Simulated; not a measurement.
# CaO2 (I4/mmm): convergence with smearing width

Aim: find how far smearing width must go before the results for CaO2 settle, at PBE. This setting moves, with any that are tied to it; all else stays.

All numbers are computed with an electronic-structure code; they aren't measurements. Logs are shortened: lines on timing, memory, paths and dates and some standing lists are left out, and cuts for length are marked.

## 1. Starting point

Symmetry: I4/mmm, No. 139, tetragonal system. Conventional cell: a = 3.280 Å, b = 3.280 Å, c = 6.715 Å, α = 90.00°, β = 90.00°, γ = 90.00°. Ca (site symmetry 4/mmm) has 10 O at 2.44 to 2.61 Å as nearest neighbours. O (site symmetry 4mm) is surrounded by 1 O at 1.50 Å.

The cell comes from a database or a generator and needn't be the stable form of this composition.

## 2. With smearing width 0.3 eV

input.yaml reads:

```yaml
crystal:
  lattice:
    - [-1.6401221511, 1.6401221511, 3.35756846]
    - [1.6401221511, -1.6401221511, 3.35756846]
    - [1.6401221511, 1.6401221511, -3.35756846]
  atoms:
    - { symbol: Ca, position: [0.5, 0.5, 0.0] }
    - { symbol: O, position: [0.11204902, 0.11204902, 0.0] }
    - { symbol: O, position: [0.88795098, 0.88795098, 0.0] }
hamiltonian:
  xc: pbe
  pseudopotentials: { kind: paw }
kpoints:
  mp_grid: { grid: [10, 10, 10] }
scf:
  occupations: { method: gaussian, width: 0.3 }
output:
  forces: true
  stress: true
  eigenvalues: true
```

Potentials or basis: built-in PAW.

The run is started by

```bash
$ dft run input.yaml --threads 2 --pin off --max-ram 5632MiB --backend cpu --events-out ev --progress --plain --runs-dir out
```

What it wrote:

```text
Warning: RAYON_NUM_THREADS=2 ignored (pool sized by the plan → 2); use --threads N
Engine: dft, x86_64-unknown-linux-gnu
Pseudopotentials: kind: paw
Pseudopotential: Ca, paw, valence charge 10, recommended cutoff 420 eV (normal), Ca.paw
Pseudopotential: O, paw, valence charge 6, recommended cutoff 420 eV (normal), O.paw
Functional definition: PBE
  parameter kappa = 0.804
  parameter beta = 0.06672455060314922
  exchange = pbe_x(kappa = kappa, mu = beta*pi^2/3)
  correlation = pbe_c(beta = beta)
Crystal: 3 atoms, lattice volume = 36.127 Å³
Basis set: ecut = 420 eV, 719 PW (Γ), exchange–correlation on 60×60×60 points (8 copies of the dense FFT grid, shifted against one another)
Bands: 15, of which v1, the nominal top of the filled ones, is band 11 counted from 1 (10 counted from 0)
Symmetry: 16 space group operations
Space group: I4/mmm (ITA 139), of the structure as read, at distance tolerance 3.3e-5 Å
k-points: 102 of 1000
Non-local potential: Ca, projectors of the file, l = 0: 3, l = 1: 2, l = 2: 2
Non-local potential: O, projectors of the file, l = 0: 2, l = 1: 2, l = 2: 1
PAW form: soft (Blöchl's): semilocal exchange-correlation on the pseudo side does not see the compensation charge
PAW one-centre angular grid: Ca, 110 points (default); XC on 64 Gauss nodes
PAW one-centre angular grid: O, 110 points (default); XC on 64 Gauss nodes
Initial density: superposition of atomic densities (neutral atoms: chi_scale 0, normalization atom), corrected by the library's trained network
Initial wavefunctions: pseudopotential atomic-orbital guess
Functional: x = pbe(κ = 0.804, μ = 0.2195149727645171), c = pbe(β = 0.06672455060314922)
SCF iter   1: F=—  HF=-2952.394562 eV  |F-HF|=—  |Δ(HF+E_count)|=         —  Δρ=4.98e-3  dr2=3.93e-3  ethr=1.77e-3  ⟨swp⟩=5.5  Hψ=9117  notcnv=0
preconditioner: auto → none  [insulator: Δε(μ)=2.958 eV  Ē_g=17.022 eV  σ=0.300 eV  W_gap=1.00  n_scr=10 (ndim 8)  ℏωp=27.6 eV  f_vac=0.000  D(μ)=0.00/eV (n_scr^D=0)  ε∞_Penn≈3.6]
SCF iter   2: F=—  HF=-2952.395363 eV  |F-HF|=—  |Δ(HF+E_count)|=   8.01e-4  Δρ=2.32e-3  dr2=7.97e-4  ethr=1.79e-5  ⟨swp⟩=2.2  Hψ=3106  notcnv=0
SCF iter   3: F=—  HF=-2952.395722 eV  |F-HF|=—  |Δ(HF+E_count)|=   3.59e-4  Δρ=9.31e-4  dr2=1.18e-4  ethr=3.62e-6  ⟨swp⟩=2.0  Hψ=2078  notcnv=0
SCF iter   4: F=—  HF=-2952.395843 eV  |F-HF|=—  |Δ(HF+E_count)|=   1.20e-4  Δρ=1.58e-4  dr2=7.33e-6  ethr=5.37e-7  ⟨swp⟩=2.8  Hψ=2764  notcnv=0
SCF iter   5: F=—  HF=-2952.395878 eV  |F-HF|=—  |Δ(HF+E_count)|=   3.56e-5  Δρ=1.47e-5  dr2=4.09e-8  ethr=3.33e-8  ⟨swp⟩=2.0  Hψ=2439  notcnv=0
SCF iter   6: F=-2952.395878 eV  HF=-2952.395878 eV  |F-HF|=3.23e-9  |Δ(HF+E_count)|=   5.86e-8  Δρ=4.48e-6  dr2=4.71e-9  ethr=1.86e-10  ⟨swp⟩=2.2  Hψ=5713  notcnv=0
SCF 1 converged in 6 iterations: F = -2952.395878 eV  dr2 = 4.71e-9
SCF converged after 6 iterations
Free energy (F): -2952.395878 eV
Harris-Foulkes:  -2952.395878 eV  (|F-HF|=3.23e-9)
Internal energy: -2952.395878 eV  (E = F + TS)
E sigma→0 (E₀):  -2952.395878 eV
Fermi energy:    9.454382 eV
--- Per-component energies (eV) ---
  E_band       = -126.348569
  E_kinetic    = 628.829406
  E_local      = -1261.540497  (includes V_loc(G=0)·N_el)
  E_nonlocal   = 159.862026
  E_hartree    = 421.117139
  E_xc         = -286.073635
  E_vxc        = -361.139128  (∫ρ·V_xc dr)
  E_paw        = -1173.390508  (= ΣΔE_a)
  E_vpaw       = -134.601215  (= ΣTr[D̂ρ^β])
  E_aug_tail   = 0.004810  (compensation charges beyond the density's cutoff)
  E_ewald      = -1441.204620
  E_smearing   = -0.000000  (= −TS)
  E_closure    = 0.000000  (closes the sum)
  Σ components = -2952.395878   (vs F -2952.395878, Δ=0.00e0)
--- Forces (eV/Å), atoms counted from 1 ---
  atom   1  Ca     0.00000000    -0.00000000     0.00000000
  atom   2  O      0.00000000     0.00000000    -0.07113204
  atom   3  O     -0.00000000    -0.00000000     0.07113204
  max |Σ_I F_I| component: 1.39e-17 eV/Å
--- Stress (GPa, compression-positive) ---
        2.282419      -0.000000      -0.000000
       -0.000000       2.282419       0.000000
       -0.000000       0.000000       3.206652
  P = ⅓ Tr σ = 2.5905 GPa (25.905 kbar)
--- Band table (eV; the first three rows and the last of 102) ---
  k-point 0: bands = ["-31.0692", "-13.1369", "-12.0100", "-11.9404", "-11.9404", "-6.3693", "1.3077", "4.5777", "4.5777", "6.8439", "6.8439", "11.7212", "12.5557", "13.7230", "14.9060"]
  k-point 1: bands = ["-31.0577", "-13.3994", "-12.0019", "-11.9781", "-11.6299", "-6.4111", "1.3787", "4.1552", "4.4913", "6.6765", "7.0334", "12.1719", "12.5157", "14.2014", "14.8866"]
  k-point 2: bands = ["-31.0286", "-13.6959", "-12.0762", "-11.9868", "-11.2765", "-6.4949", "1.5499", "3.4991", "4.3228", "6.2625", "7.4065", "12.4304", "13.3354", "14.7738", "14.8508"]
  k-point 101: bands = ["-31.0522", "-12.9269", "-12.3830", "-11.9681", "-11.9681", "-6.7946", "3.1247", "4.1251", "4.1251", "7.9617", "7.9617", "11.0751", "11.1280", "14.2509", "15.1344"]
```

It took 2.8 s on 2 threads of Intel Xeon at 2.50GHz (Skylake/Cascade Lake), shared host; peak memory 0.36 GiB.

Results:

* Free energy: -2952.3959 eV
* Pressure: 2.6 GPa
* Largest force: 0.071 eV/Å
* Band gap on the k mesh: 2.94 eV, indirect (least direct gap 3.08 eV)

## 3. With smearing width 0.2 eV

Changes to input.yaml since step 2:

```diff
@@ -15,3 +15,3 @@
 scf:
-  occupations: { method: gaussian, width: 0.3 }
+  occupations: { method: gaussian, width: 0.2 }
 output:
```

Potentials or basis: built-in PAW.

The run is started by

```bash
$ dft run input.yaml --threads 2 --pin off --max-ram 5632MiB --backend cpu --events-out ev --progress --plain --runs-dir out
```

Wall time 2.8 s (2 threads of Intel Xeon at 2.50GHz (Skylake/Cascade Lake), shared host); peak memory 0.36 GiB.

What came out:

```
Free energy            : -2952.3959 eV
Pressure               : 2.6 GPa
Largest force          : 0.071 eV/Å
Band gap on the k mesh : 2.94 eV, indirect (least direct gap 3.08 eV)
```

## 4. With smearing width 0.15 eV

Changes to input.yaml since step 3:

```diff
@@ -15,3 +15,3 @@
 scf:
-  occupations: { method: gaussian, width: 0.2 }
+  occupations: { method: gaussian, width: 0.15 }
 output:
```

The run is started by

```bash
$ dft run input.yaml --threads 2 --pin off --max-ram 5632MiB --backend cpu --events-out ev --progress --plain --runs-dir out
```

Run time: 2.8 s. Hardware: 2 threads of Intel Xeon at 2.50GHz (Skylake/Cascade Lake), shared host; peak memory 0.36 GiB.

Results:

```yaml
Free_energy: -2952.3959 eV
Pressure: 2.6 GPa
Largest_force: 0.071 eV/Å
Band_gap_on_the_k_mesh: 2.94 eV, indirect (least direct gap 3.08 eV)
```

## 5. With smearing width 0.1 eV

Changes to input.yaml since step 4:

```diff
@@ -15,3 +15,3 @@
 scf:
-  occupations: { method: gaussian, width: 0.15 }
+  occupations: { method: gaussian, width: 0.1 }
 output:
```

The run is started by

```bash
$ dft run input.yaml --threads 2 --pin off --max-ram 5632MiB --backend cpu --events-out ev --progress --plain --runs-dir out
```

Wall time 2.9 s (2 threads of Intel Xeon at 2.50GHz (Skylake/Cascade Lake), shared host); peak memory 0.36 GiB.

What came out:

| Property | Result |
| --- | --- |
| Free energy | -2952.3959 eV |
| Pressure | 2.6 GPa |
| Largest force | 0.071 eV/Å |
| Band gap on the k mesh | 2.94 eV, indirect (least direct gap 3.08 eV) |

## 6. With smearing width 0.05 eV

Changes to input.yaml since step 5:

```diff
@@ -15,3 +15,3 @@
 scf:
-  occupations: { method: gaussian, width: 0.1 }
+  occupations: { method: gaussian, width: 0.05 }
 output:
```

Potentials or basis: built-in PAW.

The run is started by

```bash
$ dft run input.yaml --threads 2 --pin off --max-ram 5632MiB --backend cpu --events-out ev --progress --plain --runs-dir out
```

It took 3 s on 2 threads of Intel Xeon at 2.50GHz (Skylake/Cascade Lake), shared host; peak memory 0.36 GiB.

It converged, with:

```yaml
Free_energy: -2952.3959 eV
Pressure: 2.6 GPa
Largest_force: 0.071 eV/Å
Band_gap_on_the_k_mesh: 2.94 eV, indirect (least direct gap 3.08 eV)
```

## 7. With smearing width 0.025 eV

Changes to input.yaml since step 6:

```diff
@@ -15,3 +15,3 @@
 scf:
-  occupations: { method: gaussian, width: 0.05 }
+  occupations: { method: gaussian, width: 0.025 }
 output:
```

The run is started by

```bash
$ dft run input.yaml --threads 2 --pin off --max-ram 5632MiB --backend cpu --events-out ev --progress --plain --runs-dir out
```

Wall time 2.6 s (2 threads of Intel Xeon at 2.50GHz (Skylake/Cascade Lake), shared host); peak memory 0.36 GiB.

It converged, with:

* Free energy: -2952.3959 eV
* Pressure: 2.6 GPa
* Largest force: 0.071 eV/Å
* Band gap on the k mesh: 2.94 eV, indirect (least direct gap 3.08 eV)

## 8. With smearing width 0.01 eV

Changes to input.yaml since step 7:

```diff
@@ -15,3 +15,3 @@
 scf:
-  occupations: { method: gaussian, width: 0.025 }
+  occupations: { method: gaussian, width: 0.01 }
 output:
```

The run is started by

```bash
$ dft run input.yaml --threads 2 --pin off --max-ram 5632MiB --backend cpu --events-out ev --progress --plain --runs-dir out
```

Wall time 2.9 s (2 threads of Intel Xeon at 2.50GHz (Skylake/Cascade Lake), shared host); peak memory 0.36 GiB.

Results (log left out):

```yaml
Free_energy: -2952.3959 eV
Pressure: 2.6 GPa
Largest_force: 0.071 eV/Å
Band_gap_on_the_k_mesh: 2.94 eV, indirect (least direct gap 3.08 eV)
```

## 9. With smearing width 0.005 eV

Changes to input.yaml since step 8:

```diff
@@ -15,3 +15,3 @@
 scf:
-  occupations: { method: gaussian, width: 0.01 }
+  occupations: { method: gaussian, width: 0.005 }
 output:
```

Potentials or basis: built-in PAW.

The run is started by

```bash
$ dft run input.yaml --threads 2 --pin off --max-ram 5632MiB --backend cpu --events-out ev --progress --plain --runs-dir out
```

Run time: 3 s. Hardware: 2 threads of Intel Xeon at 2.50GHz (Skylake/Cascade Lake), shared host; peak memory 0.36 GiB.

Results (log left out):

```
Free energy            : -2952.3959 eV
Pressure               : 2.6 GPa
Largest force          : 0.071 eV/Å
Band gap on the k mesh : 2.94 eV, indirect (least direct gap 3.08 eV)
```

## 10. Result

```csv
smearing width,"energy less the tightest run, at zero smearing (meV/atom)",SCF cycles,CPU time (s),peak memory (GiB)
0.3 eV,0.00,6,5.1,0.36
0.2 eV,0.00,6,5.1,0.36
0.15 eV,0.00,6,5,0.36
0.1 eV,0.00,6,5.2,0.36
0.05 eV,0.00,6,5.5,0.36
0.025 eV,0.00,6,4.7,0.36
0.01 eV,0.00,6,5.3,0.36
0.005 eV,0.00,6,5.4,0.36
```

Against the tightest run, the energy stays within 1 meV/atom from 0.3 eV on. The tightest run that finished is the yardstick and may itself not be fully converged.
